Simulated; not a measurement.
Input and command of a calculation (plane waves; scalar-relativistic PAW potentials unless the input names others):

```yaml
crystal:
  lattice:
    - [0.0, 1.9711878716, 1.9711878716]
    - [1.9711878716, 0.0, 1.9711878716]
    - [1.9711878716, 1.9711878716, 0.0]
  atoms:
    - { symbol: Pd, position: [0.0, 0.0, 0.0] }
basis:
  ecutwfc: 420
kpoints:
  mp_grid: { grid: [18, 18, 18] }
hamiltonian:
  xc: pbe
  dispersion: d3bj
scf:
  occupations: { method: gaussian, width: 0.1 }
  max_iter: 50
output:
  forces: true
  eigenvalues: true
  stress: true
relax:
  adjacent_minimum: "off"
  f_tol: 0.005
  max_steps: 50
  cell: { stress_tol: 0.05 }
accuracy: [1, 2]
```

```bash
dft run input.yaml --threads 1 --pin off --max-ram 2560MiB --backend cpu --events-out ev --progress --plain --runs-dir out
```

Problem. What will the program do with this input?

Solution. The program refuses it, because of a value of the wrong type (accuracy: not typed → [1, 2]). Without that key it is accepted.

Abridged log:
```
Error: YAML parse error: error: line 27 column 11: expected string scalar
  --> <input>:27:11
   |
25 |   max_steps: 50
26 |   cell: { stress_tol: 0.05 }
27 | accuracy: [1, 2]
   |           ^ expected string scalar
```